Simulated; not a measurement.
Runs of the program on MnIr. Symmetry: R-3m, No. 166, trigonal system. Conventional cell: a = 2.649 Å, b = 2.649 Å, c = 12.720 Å, α = 90.00°, β = 90.00°, γ = 120.00°. Ir (site symmetry -3m) has 6 Mn at 2.61 Å and 6 Ir at 2.65 Å as nearest neighbours. Mn (site symmetry -3m) is surrounded by 6 Ir at 2.61 Å and 6 Mn at 2.65 Å. The cell comes from a database or a generator and needn't be the stable form of this composition.

| task | level | cell | cutoff (eV) | points for each segment of the path | gap on the mesh (eV) | pressure (GPa) | moment (μB) | relaxed volume (Å³/atom) |
| --- | --- | --- | --- | --- | --- | --- | --- | --- |
| band structure | HSE03 | as given | 420 | 4 | none | 35.6 | 4.36 | - |
| single point | r2SCAN50 | as given | 500 | - | none | 38.4 | 4.53 | - |
| band structure | HSEsol | as given | 420 | 4 | none | 29.0 | 4.39 | - |
| single point | r2SCAN0 | as given | 500 | - | none | 35.6 | 4.42 | - |
| single point | r2SCANh | as given | 500 | - | none | (c) | 3.77 | - |
| single point | HF | as given | 420 | - | none | 79.7 | 4.00 | - |
| relaxation of cell and atoms | HSEsol | relaxed | 420 | - | none | 0.0 | (a) | 14.54 |
| relaxation of cell and atoms | HSE03 | relaxed | 420 | - | none | 0.0 | 4.98 | (b) |

Alike in all rows: potentials or basis built-in PAW; spin collinear, ferromagnetic start; k mesh 6 × 6 × 6; smearing fermi-dirac 0.05 eV; the mesh is coarse, so values aren't converged.

Question: Fill in the values left out.

Answer: (a) 4.96; (b) 14.95; (c) 26.6.

Caveats: all runs use coarse meshes; the magnetic or orbital state may not be the lowest; the PAW data sets come from PBE, with cores solved anew for the run's functional, which leaves a small shift of forces and pressure; the thresholds are loose for stress (some runs); the pressure on the cell as given is tens of GPa (some runs); spin-orbit coupling is left out, which moves the levels of the heavy elements (some runs); so large a pressure means that the cell lies far from this level's equilibrium, or that cutoff or potentials fall short (some runs); the plane-wave basis is chosen anew once the cell has moved, so the energies of steps on either side of that aren't comparable (some runs).

A k mesh can miss the band edges, and the runs leave out spin-orbit coupling on Ir.

A gap of «none» marks a metal or a gap under the smearing width.

Run times: 8 timed runs behind this (inputs of 2 atoms) needed 43 s to 5.9 min of wall time each (median 4.9 min), on 2 threads of AMD EPYC 7R13 (Zen 3) or Arm Neoverse V2, plus one NVIDIA H100 GPU for 5 of the runs. Among them: r2SCANh single point, 43 s on one NVIDIA H100 GPU, with 2 threads; r2SCAN50 single point, 2.4 min on one NVIDIA H100 GPU, with 2 threads; HF single point, 4.7 min on one NVIDIA H100 GPU, with 2 threads; HSEsol cell relaxation, 5.1 min on 2 threads; HSE03 cell relaxation, 5.8 min on 2 threads; HSEsol band structure, 5.9 min on 2 threads. The times give a sense of scale, and aren't a controlled comparison. The hosts were shared with other jobs. The program was a development build.
